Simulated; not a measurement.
CrNi, 2 atoms in the cell. It takes space group R-3m (No. 166, trigonal). Conventional cell: a = 2.489 Å, b = 2.489 Å, c = 12.443 Å, α = 90.00°, β = 90.00°, γ = 120.00°. Ni (site symmetry -3m) has 6 Ni at 2.49 Å and 6 Cr at 2.52 Å as nearest neighbours. Around Cr (site symmetry -3m) lie 6 Cr at 2.49 Å and 6 Ni at 2.52 Å. The cell comes from a database or a generator and needn't be the stable form of this composition.

- Program: an electronic-structure code
- Task: single point
- Functional: PBE
- Potentials or basis: built-in PAW
- Cutoff: 420 eV (not typed: the program's choice for these potentials)
- k mesh: 12 × 12 × 12
- Occupations: fermi-dirac, width 0.05 eV
- Spin: collinear spin, ferromagnetic start
- Starting moments: [2.5, 4.5] μB

Potentials or basis: built-in PAW.

The run is started by

```bash
$ dft run input.yaml --threads 2 --pin off --max-ram 5120MiB --backend cpu --events-out ev --progress --plain --runs-dir out
```

Hardware: 2 threads of Intel(R) Xeon(R) Processor @ 2.70GHz (shared host).

Problem. How long does it take, and how much memory?

Solution. Wall time 20 s on 2 threads of Intel(R) Xeon(R) Processor @ 2.70GHz, with other jobs on the host, peak memory 0.51 GiB. Counts: scf iterations 15, plane waves 421, k points 189, bands 24.
